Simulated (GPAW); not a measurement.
Crystal: BaTiO3.

```
Ba Ti O
1.0
     3.99980    0.00000    0.00000
     0.00000    3.99980    0.00000
     0.00000    0.00000    4.01800
Ba Ti O
1 1 3
Direct
  0.00000 0.00000 0.00000
  0.50000 0.50000 0.49000
  0.00000 0.50000 0.51700
  0.50000 0.00000 0.51700
  0.50000 0.50000 0.01900
```

* Program: GPAW 26.7.0
* Task: relaxation of cell and atoms
* Functional: PBE
* Dispersion: D3(BJ)
* Potentials or basis: GPAW PAW data sets (gpaw-data 1.2.1)
* Cutoff: 800 eV
* Basis: pw
* k mesh: 4 × 4 × 4
* Occupations: fermi-dirac, width 0.05 eV
* Spin: no spin polarisation

At the start: pressure 0.4 GPa; volume 12.86 Å³/atom.

How do energy, volume and symmetry change on relaxing?

Over 13 steps the energy falls by 3.6 meV/atom and the volume is 13.05 Å³/atom (+1.5 %); space group P4mm (No. 99, to 0.05 Å).

Step by step:
| step | energy change (eV) | largest force (eV/Å) | pressure (GPa) | volume (Å³) |
| --- | --- | --- | --- | --- |
| 1 | 0.0000 | 0.2816 | 0.41 | 64.28 |
| 2 | -0.0018 | 0.2365 | 0.46 | 64.30 |
| 3 | -0.0071 | 0.1127 | 0.87 | 64.46 |
| 4 | -0.0078 | 0.0443 | 0.70 | 64.47 |
| 5 | -0.0094 | 0.0500 | 0.37 | 64.58 |
| 6 | -0.0125 | 0.1238 | -0.35 | 64.91 |
| 7 | -0.0147 | 0.1207 | -0.76 | 65.21 |
| 8 | -0.0159 | 0.0697 | -0.84 | 65.40 |
| 9 | -0.0164 | 0.0659 | -0.73 | 65.43 |
| 10 | -0.0174 | 0.0622 | -0.39 | 65.39 |
| 11 | -0.0179 | 0.0552 | -0.12 | 65.30 |
| 12 | -0.0180 | 0.0228 | -0.07 | 65.26 |
| 13 | -0.0180 | 0.0160 | -0.08 | 65.25 |

Final structure:
```
Ba Ti O
1.0
     3.98237    0.00000    0.00000
     0.00000    3.98237    0.00000
     0.00000    0.00000    4.11441
Ba Ti O
1 1 3
Direct
  0.00000 0.00000 0.99540
  0.50000 0.50000 0.47845
  0.00000 0.50000 0.51848
  0.50000 0.00000 0.51848
  0.50000 0.50000 0.03237
```

Caveat: the k mesh is coarse; the real-space grid changes only in steps as the cell moves.

The PBE+D3(BJ) cell relaxation behind this (5 atoms in its input) took 6.1 min of wall time on one thread of Intel Xeon Platinum 8488C (Sapphire Rapids). The host was shared with other jobs.
